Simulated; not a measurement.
# InP: equation of state with r2SCAN

**The experiment to reproduce.**

A printed reference work, data compilation reports, for a bulk crystal of InP: bulk modulus 71 GPa.

InP:

```
CELL_PARAMETERS angstrom
0.00000 2.93050 2.93050
2.93050 0.00000 2.93050
2.93050 2.93050 0.00000
ATOMIC_POSITIONS crystal
In 0.00000 0.00000 0.00000
P 0.75000 0.75000 0.75000
```

```yaml
Program: an electronic-structure code
Task: equation of state
Functional: r2SCAN
Potentials_or_basis: all-electron LAPW, scalar-relativistic
Basis_error_allowed: 0.001 eV/atom
k_mesh: 8 × 8 × 8
Occupations: fermi-dirac, width 0.05 eV
Spin: no spin polarisation
```

| Item | Value |
| --- | --- |
| Equilibrium volume | 25.76 Å³/atom |
| Bulk modulus | 68 GPa |
| Pressure derivative of the bulk modulus | 4.5 |

Energy against volume, from the lowest point:
```csv
volume (Å³/atom),energy (meV/atom)
23.657,42.69
24.160,23.73
24.663,10.69
25.167,2.96
25.670,0.00
26.173,1.33
26.677,6.49
```

All runs of the series together: 3.3 min on 1 thread of Intel(R) Xeon(R) Processor @ 2.50GHz (Skylake/Cascade Lake), on a shared host.

A measured bulk modulus of InP is 71 GPa (a printed reference work, data compilation); the calculated 68 GPa misses it by -3.7 %. The fit is for a static lattice scaled at fixed shape and fixed fractional positions.
